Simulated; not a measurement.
## Ga$_{7}$NiP$_{8}$: course of a relaxation

Level of theory: DFT PBE, scalar-relativistic, plane waves, PAW. Settings: 420 eV cutoff, 3×3×3 k-mesh, Gaussian smearing of 0.01 eV, collinear spin.

What was changed: Ni on a Ga site (Wyckoff letter b), charge +0, atoms relaxed at the host's cell.

In a supercell of 16 atoms the defect feels its periodic images, and the cell reads as a metal on the mesh, so a level in the gap can't be told from a carrier in the bands.

Command:

```bash
dft run input.yaml --threads 4 --pin off --max-ram 8192MiB --backend cpu --events-out ev --progress --plain --runs-dir out
```

Input:

```yaml
crystal:
  lattice:
    - [0.0, 0.0, -6.3938254072]
    - [3.8810974672, -6.7222580023, 0.0]
    - [-7.7621949344, 0.0, 0.0]
  atoms:
    - { symbol: Ni, position: [0.5000496605, 0.3333333333, 0.1666666667], spin: 2.0 }
    - { symbol: Ga, position: [0.5000496605, 0.8333333333, 0.1666666667] }
    - { symbol: Ga, position: [0.5000496605, 0.3333333333, 0.6666666667] }
    - { symbol: Ga, position: [0.5000496605, 0.8333333333, 0.6666666667] }
    - { symbol: Ga, position: [4.96605e-05, 0.1666666667, 0.3333333333] }
    - { symbol: Ga, position: [4.96605e-05, 0.6666666667, 0.3333333333] }
    - { symbol: Ga, position: [4.96605e-05, 0.1666666667, 0.8333333333] }
    - { symbol: Ga, position: [4.96605e-05, 0.6666666667, 0.8333333333] }
    - { symbol: P, position: [0.1259503395, 0.3333333333, 0.1666666667] }
    - { symbol: P, position: [0.1259503395, 0.8333333333, 0.1666666667] }
    - { symbol: P, position: [0.1259503395, 0.3333333333, 0.6666666667] }
    - { symbol: P, position: [0.1259503395, 0.8333333333, 0.6666666667] }
    - { symbol: P, position: [0.6259503395, 0.1666666667, 0.3333333333] }
    - { symbol: P, position: [0.6259503395, 0.6666666667, 0.3333333333] }
    - { symbol: P, position: [0.6259503395, 0.1666666667, 0.8333333333] }
    - { symbol: P, position: [0.6259503395, 0.6666666667, 0.8333333333] }
  host:
    lattice:
      - [3.8810974672, 0.0, 0.0]
      - [-1.9405487336, 3.3611290012, 0.0]
      - [0.0, 0.0, 6.3938254072]
    atoms:
      - { symbol: Ga, position: [0.6666666667, 0.3333333333, 0.4999503395] }
      - { symbol: Ga, position: [0.3333333333, 0.6666666667, -4.96605e-05] }
      - { symbol: P, position: [0.6666666667, 0.3333333333, 0.8740496605] }
      - { symbol: P, position: [0.3333333333, 0.6666666667, 0.3740496605] }
basis:
  ecutwfc: 420
  xc_grid: 2
kpoints:
  mp_grid: { grid: [3, 3, 3], shift: [0.0, 0.0, 0.0] }
hamiltonian:
  xc: pbe
scf:
  occupations: { method: gaussian, width: 0.01 }
output:
  forces: true
  stress: false
  eigenvalues: true
  populations: true
  charged_corrections:
    defect_position: [0.50004966, 0.33333333, 0.16666667]
    epsilon: [[12.175, 0.0, 0.0], [0.0, 12.175, 0.0], [0.0, 0.0, 12.9624]]
  write_density: true
  write_potential: true
  elf: true
  volumetric_format: npy
magnetization:
  spin_polarized: true
relax:
  adjacent_minimum: "off"
  f_tol: 0.025
  max_steps: 45
```

F is the free energy.

Steps:

```tsv
step	F − F(1) (eV)	largest force component (eV/Å)
1	0.0000	1.021
2	-0.2351	0.587
3	-0.3081	0.247
4	-0.3203	0.038
5	-0.3212	0.009
```

Relaxed structure:

```yaml
crystal:
  lattice:
    - [0.00000, 0.00000, -6.39383]
    - [3.88110, -6.72226, 0.00000]
    - [-7.76219, 0.00000, 0.00000]
  atoms:
    - { symbol: Ni, position: [0.50548, 0.33333, 0.16667] }
    - { symbol: Ga, position: [0.50117, 0.83430, 0.16860] }
    - { symbol: Ga, position: [0.50117, 0.33140, 0.66570] }
    - { symbol: Ga, position: [0.50117, 0.83430, 0.66570] }
    - { symbol: Ga, position: [0.99915, 0.16948, 0.33052] }
    - { symbol: Ga, position: [0.99915, 0.66103, 0.33052] }
    - { symbol: Ga, position: [0.99915, 0.16948, 0.83897] }
    - { symbol: Ga, position: [0.00039, 0.66667, 0.83333] }
    - { symbol: P, position: [0.15115, 0.33333, 0.16667] }
    - { symbol: P, position: [0.12371, 0.83380, 0.16759] }
    - { symbol: P, position: [0.12371, 0.33241, 0.66620] }
    - { symbol: P, position: [0.12371, 0.83380, 0.66620] }
    - { symbol: P, position: [0.61813, 0.17593, 0.32407] }
    - { symbol: P, position: [0.61813, 0.64815, 0.32407] }
    - { symbol: P, position: [0.61813, 0.17593, 0.85185] }
    - { symbol: P, position: [0.62451, 0.66667, 0.83333] }
```

The structure is trigonal, space group P3m1 (No. 156). Conventional cell: a = 7.762 Å, b = 7.762 Å, c = 6.394 Å, α = 90.00°, β = 90.00°, γ = 120.00°. Ni (site symmetry 3m) is surrounded by 4 P at 2.24 to 2.27 Å. Ga (site symmetry m) has 4 P at 2.39 to 2.42 Å as nearest neighbours. Ga (site symmetry m) is surrounded by 4 P at 2.39 to 2.44 Å. Ga (site symmetry 3m) is surrounded by 4 P at 2.38 to 2.40 Å. P (site symmetry 3m) has 1 Ni at 2.27 Å and 3 Ga at 2.41 Å as nearest neighbours. P (site symmetry m) is surrounded by 4 Ga at 2.38 to 2.41 Å. P (site symmetry m) has 1 Ni at 2.24 Å and 3 Ga at 2.42 to 2.44 Å as nearest neighbours. Around P (site symmetry 3m) lie 4 Ga at 2.39 to 2.40 Å.

The run converged. It took 2.1 min on 4 threads of Arm Neoverse V1, with other jobs on the host, peak memory 1.2 GiB.